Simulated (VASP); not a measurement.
**Cu2O (Cuprite): relaxation of the atoms with LDA**

The system is Cu2O (Cuprite).

```xyz
6
Lattice="4.2600 0.0000 0.0000 0.0000 4.2600 0.0000 0.0000 0.0000 4.2600" Properties=species:S:1:pos:R:3 pbc="T T T"
Cu    3.1551    1.1177    3.2170
Cu    3.2052    3.2162    1.0605
Cu    1.0896    3.1628    3.1800
Cu    1.0574    1.0812    1.0428
O     2.1856    2.2458    2.0754
O    -0.0268    0.0985    0.1086
```

The cell isn't the ideal one: atoms moved at random, drawn with an rms of 0.1 Å.

```yaml
Program: VASP 6.6.1
Task: relaxation of the atoms
Functional: LDA
Potentials_or_basis: VASP PAW LDA potentials, release 64 (Cu, O_s)
Cutoff: 400 eV
k_mesh: 6 × 6 × 6
Occupations: gaussian, width 0.05 eV
Spin: no spin polarisation
Further_INCAR_settings: ALGO = Fast; EDIFF = 1e-07; IBRION = 2; EDIFFG = -0.005; NSW = 60
```

- Energy gained by relaxing: 64.8 meV/atom
- Ionic steps: 31
- Pressure after relaxing: -7.6 GPa
- Largest force after relaxing: 0.005 eV/Å
- Band gap on the k mesh: 0.55 eV, direct

Forces on the atoms (eV/Å):
```
Cu  -0.002 -0.001  0.001
Cu   0.001  0.001 -0.003
Cu   0.001 -0.002  0.002
Cu   0.002  0.000  0.002
O    0.000  0.002 -0.004
O   -0.003  0.000  0.002
```

The path:
```csv
step,energy change (eV),largest force (eV/Å),pressure (GPa)
1,0.0000,2.6264,-5.36
2,-0.1266,2.8368,-5.83
3,-0.3047,1.4303,-7.14
4,-0.3661,0.6474,-7.51
5,-0.3702,0.5953,-7.55
6,-0.3829,0.2081,-7.61
7,-0.3831,0.1706,-7.58
8,-0.3854,0.1178,-7.59
9,-0.3855,0.1278,-7.58
10,-0.3868,0.0776,-7.60
11,-0.3870,0.1192,-7.59
12,-0.3879,0.0481,-7.59
13,-0.3880,0.0581,-7.59
14,-0.3882,0.0349,-7.60
15,-0.3882,0.0286,-7.62
16,-0.3883,0.0253,-7.60
17,-0.3883,0.0339,-7.58
18,-0.3884,0.0277,-7.59
19,-0.3885,0.0264,-7.59
20,-0.3885,0.0427,-7.58
21,-0.3886,0.0373,-7.59
22,-0.3886,0.0323,-7.58
23,-0.3887,0.0300,-7.58
24,-0.3887,0.0293,-7.62
25,-0.3887,0.0298,-7.61
26,-0.3887,0.0294,-7.60
27,-0.3887,0.0130,-7.62
28,-0.3887,0.0099,-7.56
29,-0.3887,0.0091,-7.58
30,-0.3887,0.0095,-7.60
31,-0.3887,0.0048,-7.56
```

Final structure:
```yaml
crystal:
  lattice:
    - [4.26000, 0.00000, 0.00000]
    - [0.00000, 4.26000, 0.00000]
    - [0.00000, 0.00000, 4.26000]
  atoms:
    - { symbol: Cu, position: [0.75086, 0.26066, 0.75128] }
    - { symbol: Cu, position: [0.75071, 0.76067, 0.25167] }
    - { symbol: Cu, position: [0.25040, 0.76073, 0.75105] }
    - { symbol: Cu, position: [0.25060, 0.26070, 0.25126] }
    - { symbol: O, position: [0.50060, 0.51055, 0.50145] }
    - { symbol: O, position: [0.00064, 0.01057, 0.00138] }
```

Levels at points of the mesh, in eV from the valence-band top:
```tsv
k point	band 26	band 27	band 28	band 29	band 30	band 31
(0.00, 0.00, 0.00)	0.00	0.00	0.00	0.55	1.24	1.24
(0.50, 0.00, 0.00)	-1.18	-0.41	-0.41	2.28	2.28	4.23
(0.00, 0.50, 0.00)	-1.18	-0.41	-0.41	2.28	2.28	4.23
(0.00, 0.00, 0.50)	-1.18	-0.41	-0.41	2.28	2.28	4.23
(0.50, 0.50, 0.00)	-1.19	-0.67	-0.66	1.92	1.92	3.86
(0.00, 0.50, 0.50)	-1.19	-0.67	-0.66	1.92	1.92	3.86
(0.50, 0.00, 0.50)	-1.19	-0.66	-0.66	1.92	1.92	3.86
(0.50, 0.50, 0.50)	-0.57	-0.57	-0.57	2.46	2.46	2.46
```

Run time: 30 min on 1 thread of Intel(R) Xeon(R) Platinum 8488C (Sapphire Rapids) (shared host), peak memory 0.25 GiB.

A k mesh can miss the band edges.
